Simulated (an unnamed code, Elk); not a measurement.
Core levels of EuZn

```
CELL_PARAMETERS angstrom
3.74120 0.00000 0.00000
0.00000 3.74120 0.00000
0.00000 0.00000 3.74120
ATOMIC_POSITIONS crystal
Eu 0.00000 0.00000 0.00000
Zn 0.50000 0.50000 0.50000
```

Atom numbers follow the list: Eu1, Zn2.

The cell is the one relaxed in the Materials Project (mp-1261), not relaxed further here; entries there can be hypothetical.

Where the f shell is localised, expect the real compound to differ from this run without U.

Runs of this kind can end on a higher state of the open shell or of the magnetic order, so this needn't be the ground state of the method.

Theory: Elk 11.2.3 with local patches, DFT, PBE, all-electron APW+lo, Dirac cores, scalar-relativistic bands.

Sampling and basis: a Γ-centred 8×8×8 k mesh, Fermi–Dirac smearing of 0.0272 eV, R·Kmax = 8 on the mean sphere radius, lmax = 10, spin-polarised from start moments Eu1 up, ending with a cell moment of 7.17 μB; the unnamed code's LAPW agrees with Elk's plain run of this crystal in finding no gap and within 0.2 μB a magnetic atom in the moment (where the two part, Elk's levels and gaps are left out).

Levels are Kohn–Sham eigenvalues in eV below the Fermi level. Cores are solved by the Dirac equation on point nuclei, without Breit or QED terms; the bands are scalar-relativistic. These are initial-state values: measured binding energies are usually larger (except deep s levels of the heaviest atoms), while splittings and shifts carry over better.

Eu1 (sphere radius 2.80 bohr, 61.12 e inside): 1s 48318.0, 2s 7927.0, 2p1/2 7519.5, 2p3/2 6871.5, 3s 1741.18, 3p1/2 1565.36, 3p3/2 1433.24, 3d3/2 1129.25, 3d5/2 1100.51, 4s 342.19, 4p1/2 274.27, 4p3/2 245.09, 4d3/2 133.35, 4d5/2 128.11
Zn2 (sphere radius 2.40 bohr, 28.86 e inside): 1s 9520.3, 2s 1154.92, 2p1/2 1016.69, 2p3/2 992.82, 3s 126.03

What are the spin–orbit splittings of the core shells of Eu1?

2p 648.0 eV, 3p 132.1 eV, 3d 28.7 eV, 4p 29.2 eV, 4d 5.2 eV.

Wall time of the runs with 2 atoms in the input: unnamed code, 38 s. They ran on one thread (processor not recorded). The unnamed code was a development build.
